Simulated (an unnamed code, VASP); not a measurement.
This is a calculation of TaS2 for the unnamed code.

The input input.yaml:

```yaml
crystal:
  lattice:
    - [3.35, 0.0, 0.0]
    - [-1.675, 2.9011851027, 0.0]
    - [0.0, 0.0, 5.86]
  atoms:
    - { symbol: Ta, position: [0.0, 0.0, 0.0] }
    - { symbol: S, position: [0.6666666667, 0.3333333333, 0.75] }
    - { symbol: S, position: [0.3333333333, 0.6666666667, 0.25] }
hamiltonian:
  xc: rpbe
  pseudopotentials: { kind: paw_fr }
  dispersion: d3bj
magnetization:
  noncollinear: true
  spin_orbit: true
kpoints:
  mp_grid: { grid: [7, 7, 4] }
  band_path:
    path:
      - [[0.0, 0.0, 0.0], [0.5, 0.0, 0.0], [0.3333333333, 0.3333333333, 0.0], [0.0, 0.0, 0.0], [0.0, 0.0, 0.5], [0.5, 0.0, 0.5], [0.3333333333, 0.3333333333, 0.5], [0.0, 0.0, 0.5]]
      - [[0.5, 0.0, 0.5], [0.5, 0.0, 0.0]]
      - [[0.3333333333, 0.3333333333, 0.0], [0.3333333333, 0.3333333333, 0.5]]
    npoints: 14
scf:
  occupations: { method: fermi_dirac, width: 0.02 }
  n_extra_bands: 7
output:
  forces: true
  stress: true
  eigenvalues: true
  fatbands: false
```

Potentials or basis: unnamed-code PAW.

The run is started by

```console
$ dft run input.yaml --threads 2 --pin off --max-ram 5632MiB --backend cpu --events-out ev --progress --plain --runs-dir out
```

Task: Translate it to VASP 6.6.1. Potentials there: VASP PAW PBE potentials, release 54 (Ta, S).

Result: As run (the cutoff follows the program's own potentials):

File INCAR:

```
PREC = Accurate
ENCUT = 500
EDIFF = 1E-6
ISMEAR = -1
SIGMA = 0.02
LREAL = F
LASPH = T
NELM = 60
ALGO = Normal
ISIF = 2
LWAVE = F
LCHARG = F
MAGMOM = 0 0 0 0 0 0 0 0 0
LORBIT = 11
LSORBIT = T
GGA_COMPAT = F
LMAXMIX = 4
GGA = RP
IVDW = 12
NBANDS = 30
```

Contents of KPOINTS:

```
Automatic mesh
0
Gamma
  7 7 4
```

POSCAR

```
TaS2
1.0
    3.3500000000      0.0000000000      0.0000000000
   -1.6750000000      2.9011851027      0.0000000000
    0.0000000000      0.0000000000      5.8600000000
Ta S
1 2
Direct
    0.0000000000      0.0000000000      0.0000000000
    0.6666666667      0.3333333333      0.7500000000
    0.3333333333      0.6666666667      0.2500000000
```

KPOINTS_OPT

```
path GMKGALHA,LM,KH
10
line-mode
reciprocal
 0.0000000000  0.0000000000  0.0000000000  G
 0.5000000000  0.0000000000  0.0000000000  M

 0.5000000000  0.0000000000  0.0000000000  M
 0.3333333333  0.3333333333  0.0000000000  K

 0.3333333333  0.3333333333  0.0000000000  K
 0.0000000000  0.0000000000  0.0000000000  G

 0.0000000000  0.0000000000  0.0000000000  G
 0.0000000000  0.0000000000  0.5000000000  A

 0.0000000000  0.0000000000  0.5000000000  A
 0.5000000000  0.0000000000  0.5000000000  L

 0.5000000000  0.0000000000  0.5000000000  L
 0.3333333333  0.3333333333  0.5000000000  H

 0.3333333333  0.3333333333  0.5000000000  H
 0.0000000000  0.0000000000  0.5000000000  A

 0.5000000000  0.0000000000  0.5000000000  L
 0.5000000000  0.0000000000  0.0000000000  M

 0.3333333333  0.3333333333  0.0000000000  K
 0.3333333333  0.3333333333  0.5000000000  H
```

Potentials or basis: VASP PAW PBE potentials, release 54 (Ta, S).

Launch:

```sh
$ cat potpaw_PBE.54/Ta/POTCAR potpaw_PBE.54/S/POTCAR > POTCAR
$ mpirun -np 1 vasp_ncl > vasp.out
```

Both were run:

|  | VASP | unnamed code | unnamed code less VASP |
| --- | --- | --- | --- |
| gap on the k mesh at the Fermi level (eV) | none | none | - |
| pressure (GPa) | -7.2 | -6.8 | +0.40 |
| largest component of the traceless stress (GPa) | 7.90 | 7.74 | -0.155 |
| rms of the force components (eV/Å) | 0.394 | 0.404 | +0.0095 |
| dispersion energy (meV/atom) | -2057.5 | -2057.6 | -0.09 |

Atom by atom the forces differ by 0.009 eV/Å (rms over components). A gap of «none» marks a metal or a gap that the smearing closes. The two sets of potentials don't hold the same shells in valence.

Caveats: the PAW data sets were made with another functional, which shifts forces and pressure a little (VASP); the PAW data sets come from PBE, with cores solved anew for the run's functional, which leaves a small shift of forces and pressure (unnamed code).

Time and hardware:

|  | unnamed code | VASP |
| --- | --- | --- |
| wall time | 18 s | not given |
| run on | 2 threads | 1 core |
| processor | Intel Xeon at 2.7 GHz | AMD EPYC 7R43 (Zen 3) |
| launch command | `dft run input.yaml --threads 2 --pin off --max-ram 5632MiB --backend cpu --events-out ev --progress --plain --runs-dir out` | `mpirun -np 1 vasp_ncl > vasp.out` |

Each time is that of a single run on a shared host, so it is rough. A time includes anything else that the run computed. The unnamed code was a development build.
